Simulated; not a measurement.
CuAu₃ (Pm-3m) under several functionals

Plane-wave DFT with scalar-relativistic PAW potentials. The same structure was relaxed (cell and atoms, symmetry kept) in separate runs at each level. No spin polarisation.

| level | cutoff (eV) | k mesh | V (Å³/atom) | a (Å) | B0 (GPa) |
| --- | --- | --- | --- | --- | --- |
| LDA | 420 | 10×10×10 | 15.255 | 3.937 | – |
| PBEsol | 420 | 10×10×10 | 15.693 | 3.974 | 170 |
| r2SCAN | 500 | 10×10×10 | 16.132 | 4.011 | 154 |

Q: Where does PBE (420 eV, k mesh 10×10×10) fall?

A: V (Å³/atom) 16.584, a (Å) 4.048, B0 (GPa) 138. Its volume is the largest of the set. The usual order of volumes, LDA < PBEsol < PBE, holds here (15.255, 15.693, 16.584 Å³/atom). As a rule LDA overbinds; PBEsol, built on the gradient expansion of slowly varying densities, lies between LDA and PBE; PBE's stronger gradient term for exchange weakens bonds. r2SCAN lies 2.7 % under PBE in volume. B0 goes from 169.8 to 138.4 GPa as the volume grows by 5.7 %; on one curve with B' = 5.5 the volume alone, B ∝ V^(−B'), would give 125.2 GPa, and the rest of the difference is the functional's own stiffness.

Spin–orbit coupling is left out, which can shift energies with elements as heavy as these.

Time and hardware: 25 of the runs behind this (inputs of 4 atoms) needed 6.1 s to 1.9 min of wall time each (median 11 s), on 1 to 2 threads of Arm Neoverse V1 or Arm Neoverse V2 (where recorded). Some hosts were shared with other jobs. The program was a development build.
